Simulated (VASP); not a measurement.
Set up this calculation in VASP 6.6.1, as the native input.

* Task: single point
* Functional: PBE
* Potentials or basis: VASP PAW PBE potentials, release 64 (Mg, Se)
* Cutoff: 520 eV
* k mesh: 8 × 8 × 6
* Occupations: gaussian, width 0.02 eV
* Spin: no spin polarisation
* Dipole correction: no
* Further INCAR settings: ALGO = Normal; EDIFF = 1e-07; NBANDS = 16

The structure of MgSe lies in POSCAR:

```
MgSe
1.0
    2.5890776396      2.5890776396      0.0000000000
   -2.5890776396      2.5890776396      0.0000000000
    0.0000000000      0.0000000000      5.7296990272
Mg Se
2 2
Direct
    0.0000000000      0.0000000000      0.0000000000
    0.5000000000      0.5000000000      0.5000000000
    0.5000000000      0.5000000000      0.0000000000
    0.0000000000      0.0000000000      0.5000000000
```

The cell comes from a database or a generator and needn't be the stable form of this composition.

One way to write it, as run:

INCAR

```
PREC     = Accurate       # precision mode
ENCUT    = 520            # plane-wave cutoff, eV
EDIFF    = 1E-7           # SCF threshold, eV
ISMEAR   = 0              # smearing method
SIGMA    = 0.02           # smearing width, eV
LREAL    = False          # projectors in reciprocal space
LASPH    = True           # aspherical terms in the spheres
NELM     = 100            # most SCF steps
ALGO     = Normal         # electronic algorithm
ISIF     = 2              # what is computed and relaxed
LWAVE    = False          # write WAVECAR
LCHARG   = False          # write CHGCAR
GGA      = PE             # functional
NBANDS   = 16             # bands
```

KPOINTS

```
Automatic mesh
0
Gamma
  8 8 6
```

Potentials or basis: VASP PAW PBE potentials, release 64 (Mg, Se).

Run with:

```bash
$ cat potpaw_PBE.64/Mg/POTCAR potpaw_PBE.64/Se/POTCAR > POTCAR
$ mpirun -np 1 vasp_std > vasp.out
```

It gave:

- Pressure: 7.5 GPa
- Band gap on the k mesh: 1.57 eV

Run time: 39 s on 1 thread of Intel(R) Xeon(R) Platinum 8488C (Sapphire Rapids), on a shared host, peak memory 0.23 GiB.
